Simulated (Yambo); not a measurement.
# TiSe2 (P-3m1) in Yambo: a series of runs

The runs below take TiSe2 through optical spectrum, with PBE.

The COD entry that gives the cell may itself be a prediction, so a difference from it is no test against experiment.

All numbers are computed with Yambo 5.3.0; they aren't measurements. Logs are shortened: lines on timing, memory, paths and dates and some standing lists are left out, and cuts for length are marked.

### 1 Starting point

The structure is trigonal, space group P-3m1 (No. 164). The conventional cell has a = 3.536 Å, b = 3.536 Å, c = 6.004 Å, α = 90.00°, β = 90.00°, γ = 120.00°. Se (site symmetry 3m) is surrounded by 3 Ti at 2.55 Å. Ti (site symmetry -3m) is surrounded by 6 Se at 2.55 Å.

### 2 Optical spectrum, PBE

optics5.in

```
optics
chi
tddft
Chimod= "LRC"
% BndsRnXd
 1 | 37 |
%
NGsBlkXd= 2 Ry
% LongDrXd
 0 | 1 | 0 |
%
% QpntsRXd
 1 | 1 |
%
% EnRngeXd
 0 | 20 | eV
%
% DmRngeXd
 0.2 | 0.2 | eV
%
ETStpsXd= 150
LRC_alpha= -0.5
```

scf.in

```
&CONTROL
  calculation = 'scf'
  prefix = 'pwscf'
  outdir = './tmp'
  pseudo_dir = './pseudo'
/
&SYSTEM
  ibrav = 0
  nat = 3
  ntyp = 2
  ecutwfc = 86
  nbnd = 31
  occupations = 'smearing'
  smearing = 'fd'
  degauss = 0.00367493
  force_symmorphic = .true.
/
&ELECTRONS
  conv_thr = 6d-10
  electron_maxstep = 120
  mixing_beta = 0.5
/
ATOMIC_SPECIES
Se    78.9710 Se.upf
Ti    47.8670 Ti.upf
CELL_PARAMETERS bohr
   6.6820715767    0.0000000000    0.0000000000
  -3.3410357883    5.7868437353    0.0000000000
   0.0000000000    0.0000000000   11.3459156523
ATOMIC_POSITIONS bohr
Se     3.3410357887    1.9289479116    8.4504379778
Se    -0.0000000003    3.8578958238    2.8954776745
Ti     0.0000000000    0.0000000000    0.0000000000
K_POINTS automatic
8 8 5 0 0 0
```

nscf.in

```
&CONTROL
  calculation = 'nscf'
  prefix = 'pwscf'
  outdir = './tmp'
  pseudo_dir = './pseudo'
/
&SYSTEM
  ibrav = 0
  nat = 3
  ntyp = 2
  ecutwfc = 86
  nbnd = 42
  occupations = 'smearing'
  smearing = 'fd'
  degauss = 0.00367493
  force_symmorphic = .true.
/
&ELECTRONS
  conv_thr = 1d-08
  diago_full_acc = .true.
  diago_thr_init = 1d-06
/
ATOMIC_SPECIES
Se    78.9710 Se.upf
Ti    47.8670 Ti.upf
CELL_PARAMETERS bohr
   6.6820715767    0.0000000000    0.0000000000
  -3.3410357883    5.7868437353    0.0000000000
   0.0000000000    0.0000000000   11.3459156523
ATOMIC_POSITIONS bohr
Se     3.3410357887    1.9289479116    8.4504379778
Se    -0.0000000003    3.8578958238    2.8954776745
Ti     0.0000000000    0.0000000000    0.0000000000
K_POINTS automatic
8 8 5 0 0 0
```

Potentials or basis: PseudoDojo 0.4.1 SR PBE standard.

Run with:

```console
OMP_NUM_THREADS=1 pw.x -in scf.in > scf.out
OMP_NUM_THREADS=1 pw.x -in nscf.in > nscf.out
cd tmp/pwscf.save; p2y; mv SAVE ../..; cd ../..
OMP_NUM_THREADS=1 yambo
OMP_NUM_THREADS=1 yambo -F optics5.in -J optics5 -C optics5_out
```

Yambo's report:

```text
[... sections 02.01 to 02.04 as in the set-up run ...]

  [02.05] Energies & Occupations
  ==============================

  [X] === General ===
  [X] Electronic Temperature                        :  0.258606E-1   300.100    [eV K]
  [X] Bosonic    Temperature                        :  0.258606E-1   300.100    [eV K]
  [X] Finite Temperature mode                       : yes
  [X] El. density                                   :  0.67679E+24 [cm-3]
  [X] Fermi Level                                   :  10.11386 [eV]

  [X] === Gaps and Widths ===
  [X] Conduction Band Min                           :  10.11386 [eV]
  [X] Valence Band Max                              :  10.11386 [eV]
  [X] Filled Bands                                  :  19
  [X] Metallic Bands                                :  20  23
  [X] Empty Bands                                   :   24   42

  [X] === Metallic Characters ===
  [X] N of el / N of met el                         :  44.00000   5.74309
  [X] Average metallic occ.                         :  0.358943

  [WARNING] [X] Metallic system

 [03] Transferred momenta grid and indexing
 ==========================================

 IBZ Q-points                                      :   40
 BZ  Q-points                                      :   320

 K/Q-points units:
 rlu = crystal or reduced units; cc = cartesian coordinates; iku = interal k-units

 Q [ 1]         [rlu]:  0.000000  0.000000  0.000000
 Q [ 2]         [rlu]:  0.000000  0.000000  0.200000
 Q [ 3]         [rlu]:  0.000000  0.000000  0.400000
 Q [ 4]         [rlu]: -0.12991E-16  0.12500       0.0000
 Q [ 5]         [rlu]: -0.12991E-16  0.12500      0.20000
 Q [ 6]         [rlu]: -0.12991E-16  0.12500      0.40000
 Q [ 7]         [rlu]: -0.25982E-16  0.25000       0.0000
 Q [ 8]         [rlu]: -0.25982E-16  0.25000      0.20000
 Q [ 9]         [rlu]: -0.25982E-16  0.25000      0.40000
 Q [10]         [rlu]: -0.38973E-16  0.37500       0.0000
 Q [11]         [rlu]: -0.38973E-16  0.37500      0.20000
 Q [12]         [rlu]: -0.38973E-16  0.37500      0.40000
 Q [13]         [rlu]:  0.51964E-16 -0.50000       0.0000
 Q [14]         [rlu]:  0.51964E-16 -0.50000      0.20000
 Q [15]         [rlu]:  0.51964E-16 -0.50000      0.40000
[... 23 lines left out ...]
 Q [39]         [rlu]: -0.125000  0.500000 -0.200000
 Q [40]         [rlu]: -0.125000  0.500000 -0.400000

 [WARNING] [Xd] User bands 1-37 break level degeneracy

 [04] Dipoles
 ============

  [04.01] Setup: observables and procedures
  =========================================

  [WARNING] [x,Vnl] slows the Dipoles computation. To neglect it rename the ns.kb_pp file
  [WF-Oscillators/G space/Transverse up loader] Normalization (few states)  min/max  :  0.10991E-16   1.0000

  [WR./optics5//ndb.dipoles]------------------------------------------------------
   Brillouin Zone Q/K grids (IBZ/BZ)                :    40   320    40   320
   RL vectors                                       :   7151 [WF]
   Fragmentation                                    : yes
   Electronic Temperature                           :  300.1000 [K]
   Bosonic    Temperature                           :  300.1000 [K]
   DIP band range                                   :    1   37
   DIP band range limits                            :  23  20
   DIP e/h energy range                             : -1.000000 -1.000000 [eV]
   RL vectors in the sum                            :   7151
   [r,Vnl] included                                 : yes
   Bands ordered                                    : yes
   Direct v evaluation                              : no
   Approach used                                    : G-space v
   Dipoles computed                                 : R V P [G-space]
   Wavefunctions                                    : Perdew, Burke & Ernzerhof(X)+Perdew, Burke & Ernzerhof(C)

  [WARNING] [r,Vnl^pseudo] included in position and velocity dipoles.

  [WARNING] In case H contains other non local terms, these are neglected

 [05] Optics
 ===========

 [X-CG] R(p) Tot o/o(of R):   10688  108709     100

 [WARNING] The system is a metal but Drude term not included.
```

Run time: 3.1 min. Hardware: 1 thread of Intel Xeon Platinum 8488C (Sapphire Rapids), shared host; peak memory 0.61 GiB.

What came out:

```
Band gap on the k mesh, mean-field level : none (metal or under the smearing width)
```

Dielectric function (along the field direction of the input):
```tsv
energy (eV)	real part	imaginary part
0.27	-117.25	51.19
0.94	-27.07	21.14
1.61	-9.52	9.05
2.28	1.30	9.02
2.95	0.75	10.04
3.62	-1.56	9.13
4.30	-2.33	8.29
4.97	-2.55	5.48
5.64	-2.06	3.95
6.31	-1.17	2.35
6.98	0.45	2.28
7.65	1.04	3.07
8.32	0.65	3.86
8.99	-0.57	3.58
9.66	-0.29	2.81
10.47	-1.11	2.41
11.14	-0.78	2.14
11.81	-0.70	1.71
12.48	-0.40	1.42
13.15	-0.40	1.55
13.83	-0.32	1.41
14.50	-0.40	1.32
15.17	-0.37	1.07
15.84	-0.20	0.93
16.51	-0.19	0.99
17.18	-0.38	0.92
17.85	-0.36	0.69
18.52	-0.40	0.55
19.19	-0.28	0.29
20.00	-0.12	0.19
```

Caveat: the intraband (Drude) term of the metal is left out; the ground state has no gap, which makes the many-body step unreliable; the long-range kernel's strength is typed, not fitted to the crystal's screening; spectra need much finer meshes, so this one isn't converged; independent-particle spectra lack excitons.

### 3 Optical spectrum, PBE

optics6.in

```
optics
chi
Chimod= "HARTREE"
% BndsRnXd
 1 | 37 |
%
NGsBlkXd= 6 Ry
% LongDrXd
 1 | 0 | 0 |
%
% QpntsRXd
 1 | 1 |
%
% EnRngeXd
 0 | 10 | eV
%
% DmRngeXd
 0.3 | 0.3 | eV
%
ETStpsXd= 200
```

scf.in is that of step 2.

nscf.in is that of step 2.

Potentials or basis: PseudoDojo 0.4.1 SR PBE standard.

Run with:

```console
OMP_NUM_THREADS=1 pw.x -in scf.in > scf.out
OMP_NUM_THREADS=1 pw.x -in nscf.in > nscf.out
cd tmp/pwscf.save; p2y; mv SAVE ../..; cd ../..
OMP_NUM_THREADS=1 yambo
OMP_NUM_THREADS=1 yambo -F optics6.in -J optics6 -C optics6_out
```

Yambo's report:

```text
[... sections 02.01 to 02.04 as in the set-up run ...]

  [02.05] Energies & Occupations
  ==============================

  [X] === General ===
  [X] Electronic Temperature                        :  0.258606E-1   300.100    [eV K]
  [X] Bosonic    Temperature                        :  0.258606E-1   300.100    [eV K]
  [X] Finite Temperature mode                       : yes
  [X] El. density                                   :  0.67679E+24 [cm-3]
  [X] Fermi Level                                   :  10.11386 [eV]

  [X] === Gaps and Widths ===
  [X] Conduction Band Min                           :  10.11386 [eV]
  [X] Valence Band Max                              :  10.11386 [eV]
  [X] Filled Bands                                  :  19
  [X] Metallic Bands                                :  20  23
  [X] Empty Bands                                   :   24   42

  [X] === Metallic Characters ===
  [X] N of el / N of met el                         :  44.00000   5.74309
  [X] Average metallic occ.                         :  0.358943

  [WARNING] [X] Metallic system

 [03] Transferred momenta grid and indexing
 ==========================================

 IBZ Q-points                                      :   40
 BZ  Q-points                                      :   320

 K/Q-points units:
 rlu = crystal or reduced units; cc = cartesian coordinates; iku = interal k-units

 Q [ 1]         [rlu]:  0.000000  0.000000  0.000000
 Q [ 2]         [rlu]:  0.000000  0.000000  0.200000
 Q [ 3]         [rlu]:  0.000000  0.000000  0.400000
 Q [ 4]         [rlu]: -0.12991E-16  0.12500       0.0000
 Q [ 5]         [rlu]: -0.12991E-16  0.12500      0.20000
 Q [ 6]         [rlu]: -0.12991E-16  0.12500      0.40000
 Q [ 7]         [rlu]: -0.25982E-16  0.25000       0.0000
 Q [ 8]         [rlu]: -0.25982E-16  0.25000      0.20000
 Q [ 9]         [rlu]: -0.25982E-16  0.25000      0.40000
 Q [10]         [rlu]: -0.38973E-16  0.37500       0.0000
 Q [11]         [rlu]: -0.38973E-16  0.37500      0.20000
 Q [12]         [rlu]: -0.38973E-16  0.37500      0.40000
 Q [13]         [rlu]:  0.51964E-16 -0.50000       0.0000
 Q [14]         [rlu]:  0.51964E-16 -0.50000      0.20000
 Q [15]         [rlu]:  0.51964E-16 -0.50000      0.40000
[... 23 lines left out ...]
 Q [39]         [rlu]: -0.125000  0.500000 -0.200000
 Q [40]         [rlu]: -0.125000  0.500000 -0.400000

 [WARNING] [Xd] User bands 1-37 break level degeneracy

 [04] Dipoles
 ============

  [04.01] Setup: observables and procedures
  =========================================

  [WARNING] [x,Vnl] slows the Dipoles computation. To neglect it rename the ns.kb_pp file
  [WF-Oscillators/G space/Transverse up loader] Normalization (few states)  min/max  :  0.10991E-16   1.0000

  [WR./optics6//ndb.dipoles]------------------------------------------------------
   Brillouin Zone Q/K grids (IBZ/BZ)                :    40   320    40   320
   RL vectors                                       :   7151 [WF]
   Fragmentation                                    : yes
   Electronic Temperature                           :  300.1000 [K]
   Bosonic    Temperature                           :  300.1000 [K]
   DIP band range                                   :    1   37
   DIP band range limits                            :  23  20
   DIP e/h energy range                             : -1.000000 -1.000000 [eV]
   RL vectors in the sum                            :   7151
   [r,Vnl] included                                 : yes
   Bands ordered                                    : yes
   Direct v evaluation                              : no
   Approach used                                    : G-space v
   Dipoles computed                                 : R V P [G-space]
   Wavefunctions                                    : Perdew, Burke & Ernzerhof(X)+Perdew, Burke & Ernzerhof(C)

  [WARNING] [r,Vnl^pseudo] included in position and velocity dipoles.

  [WARNING] In case H contains other non local terms, these are neglected

 [05] Optics
 ===========

 [X-CG] R(p) Tot o/o(of R):   10688  108709     100

 [WARNING] The system is a metal but Drude term not included.
```

It took 4.3 min on 1 thread of Intel Xeon Platinum 8488C (Sapphire Rapids), shared host; peak memory 0.7 GiB.

What came out:

```yaml
Band_gap_on_the_k_mesh_mean-field_level: none (metal or under the smearing width)
```

Dielectric function (along the field direction of the input):
| energy (eV) | real part | imaginary part |
| --- | --- | --- |
| 0.25 | 29.48 | 3.15 |
| 0.75 | 31.03 | 16.43 |
| 1.26 | 10.94 | 27.37 |
| 1.76 | -0.91 | 14.02 |
| 2.26 | 3.21 | 8.43 |
| 2.81 | 3.59 | 8.63 |
| 3.32 | 3.19 | 8.92 |
| 3.82 | 1.92 | 8.44 |
| 4.32 | 0.96 | 8.51 |
| 4.82 | -0.57 | 7.00 |
| 5.38 | -1.10 | 5.49 |
| 5.88 | -1.27 | 4.25 |
| 6.38 | -0.68 | 2.87 |
| 6.88 | 0.39 | 2.43 |
| 7.39 | 1.10 | 2.59 |
| 7.94 | 1.43 | 3.35 |
| 8.44 | 1.15 | 3.91 |
| 8.94 | 0.26 | 3.90 |
| 9.45 | -0.07 | 3.37 |
| 10.00 | -0.12 | 3.67 |

Caveat: the intraband (Drude) term of the metal is left out; the ground state has no gap, which makes the many-body step unreliable; spectra need much finer meshes, so this one isn't converged; these spectra lack excitons.
